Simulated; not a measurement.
SiO2 with phosphorus replacing Si: gradients before and after relaxing the atoms

Start: a supercell of SiO2 (quartz type, P3_121) built from a structure deposited in the COD, with all atoms left at the host's positions.

```cif
data_Si17PO36
_symmetry_space_group_name_H-M 'C2'
_symmetry_Int_Tables_number 5
_cell_length_a 8.5144
_cell_length_b 14.7474
_cell_length_c 10.8182
_cell_angle_alpha 90.000
_cell_angle_beta 90.000
_cell_angle_gamma 90.000
loop_
_atom_site_label
_atom_site_type_symbol
_atom_site_symmetry_multiplicity
_atom_site_Wyckoff_symbol
_atom_site_fract_x
_atom_site_fract_y
_atom_site_fract_z
P P 2 b 0.5000 0.3232 0.5000
Si2 Si 2 a 0.5000 0.3232 0.0000
Si3 Si 2 b 0.5000 0.9899 0.5000
Si4 Si 2 a 0.5000 0.9899 0.0000
Si5 Si 2 b 0.5000 0.6566 0.5000
Si6 Si 2 a 0.5000 0.6566 0.0000
Si7 Si 4 c 0.7349 0.0884 0.3333
Si8 Si 4 c 0.7349 0.0884 0.8333
Si9 Si 4 c 0.7349 0.7551 0.3333
Si10 Si 4 c 0.7349 0.7551 0.8333
Si11 Si 4 c 0.2349 0.9217 0.3333
Si12 Si 4 c 0.2349 0.9217 0.8333
O19 O 4 c 0.7929 0.0203 0.2262
O20 O 4 c 0.7929 0.0203 0.7262
O21 O 4 c 0.2929 0.1870 0.2262
O22 O 4 c 0.2929 0.1870 0.7262
O23 O 4 c 0.2929 0.8536 0.2262
O24 O 4 c 0.2929 0.8536 0.7262
O25 O 4 c 0.6340 0.9267 0.5595
O26 O 4 c 0.6340 0.9267 0.0595
O27 O 4 c 0.1340 0.0934 0.5595
O28 O 4 c 0.1340 0.0934 0.0595
O29 O 4 c 0.6340 0.2601 0.5595
O30 O 4 c 0.6340 0.2601 0.0595
O31 O 4 c 0.5731 0.0530 0.3928
O32 O 4 c 0.5731 0.0530 0.8928
O33 O 4 c 0.5731 0.7196 0.3928
O34 O 4 c 0.5731 0.7196 0.8928
O35 O 4 c 0.5731 0.3863 0.3928
O36 O 4 c 0.5731 0.3863 0.8928
```

One atom of each set is listed; the run and its k-mesh use a cell of 54 atoms with edges of 8.51, 8.51, 10.82 Å.

Computed with an electronic-structure code: DFT, PBE, plane waves and PAW, scalar-relativistic, 420 eV cutoff, Γ-centred 3×3×2 k-points, Fermi–Dirac smearing 0.01 eV, cell charge +1.

The largest force at the start is 4.9 eV/Å. Relaxing the ions at fixed cell moves them by 0.083 Å at most (atom 26, O) and 0.058 Å rms.

```
site  moved (Å)                         first shell before                          first shell after  V_zz before (10²¹ V/m²)  η before
   P      0.024                              4 O at 1.61 Å                         4 O at 1.54–1.55 Å                     1.38      0.70
 Si2      0.029                              4 O at 1.61 Å                         4 O at 1.62–1.63 Å                     0.83      0.62
 Si3      0.015                              4 O at 1.61 Å                         4 O at 1.62–1.63 Å                     0.82      0.45
 Si5      0.030                              4 O at 1.61 Å                         4 O at 1.62–1.63 Å                     0.80      0.82
 Si8      0.022                              4 O at 1.61 Å                         4 O at 1.62–1.64 Å                     0.86      0.61
 Si9      0.029                              4 O at 1.61 Å                         4 O at 1.61–1.69 Å                     2.02      0.51
Si10      0.012                              4 O at 1.61 Å                         4 O at 1.62–1.63 Å                     0.86      0.50
Si11      0.022                              4 O at 1.61 Å                         4 O at 1.61–1.68 Å                     1.86      0.23
 O26      0.083                 2 Si at 1.61 Å, angle 144°                 2 Si at 1.62 Å, angle 140°                     9.19      0.19
 O29      0.082  1 P at 1.61 Å, 1 Si at 1.61 Å, angle 144°  1 P at 1.54 Å, 1 Si at 1.69 Å, angle 143°                    14.23      0.16
 O33      0.043                 2 Si at 1.61 Å, angle 144°            2 Si at 1.61–1.63 Å, angle 146°                     9.07      0.28
 O35      0.066  1 Si at 1.61 Å, 1 P at 1.61 Å, angle 144°  1 P at 1.55 Å, 1 Si at 1.68 Å, angle 143°                    14.04      0.17
```

(1) What are V_zz and η after the relaxation?

Results:

(1) 

```csv
site,V_zz after,η after,change of V_zz
P,1.06,0.71,-0.32
Si2,0.54,0.77,-0.29
Si3,-0.67,0.87,–
Si5,-1.06,0.02,–
Si8,0.91,0.34,+0.05
Si9,3.59,0.33,+1.57
Si10,0.96,0.03,+0.10
Si11,3.37,0.12,+1.51
O26,9.27,0.26,+0.08
O29,12.82,0.19,-1.41
O33,9.70,0.22,+0.63
O35,12.78,0.22,-1.26
```

The largest change of V_zz along a kept axis is on Si9, from 2.02 to 3.59. In per cent, |V_zz| changes by -23 on P, -35 to +81 on Si, -10 to +7 on O (all sites that start above 0.5, bar those whose gradient vanishes or changes sign or whose main axis turns by over 40°). Where |V_zz| stays above 0.1 and the axes keep their order, η moves most on Si10, from 0.50 to 0.03. On Si3, Si5 the largest principal value lies along another axis in the second run, so the two V_zz can't be compared directly. The table leaves out 18 of the 30 sites, with |V_zz| up to 9.60; their tensors move by 0.84 at most along any direction. The statements above cover all sites. The host's own positions weren't relaxed first, so part of the change far from the defect can be the host's relaxation.

The defect repeats with the cell of 54 atoms, so it feels its images: sites between two images don't show the values beside a lone defect, and zeros or small values of η there can come from the images' arrangement. O and Si carry a gradient in the pure host already, so the values there aren't the defect's effect alone. A uniform background compensates the cell's charge.
Before: The cell keeps the host's lattice, and with the defect in it the PBE pressure is 6 GPa (in a charged cell this depends on the convention for the mean potential). The neighbours have not yet relaxed around the defect (largest force 4.9 eV/Å), so the values at and beside it are those of a strained start, not of the defect in a real crystal.
After: The relaxation keeps the site symmetry 2 of the start, so the impurity can move only along its axis; a start off the site could end lower.

Cost: of two timed runs behind this (inputs of 54 atoms), the shorter took 51 s of wall time and the longer 2.9 min, on 4 threads of Intel Xeon Platinum 8488C (Sapphire Rapids). Launch command: `dft run input.yaml --threads 4 --pin off --max-ram 8192MiB --backend cpu --events-out ev --progress --plain --runs-dir out`. The machines were shared, and the program was a development build.
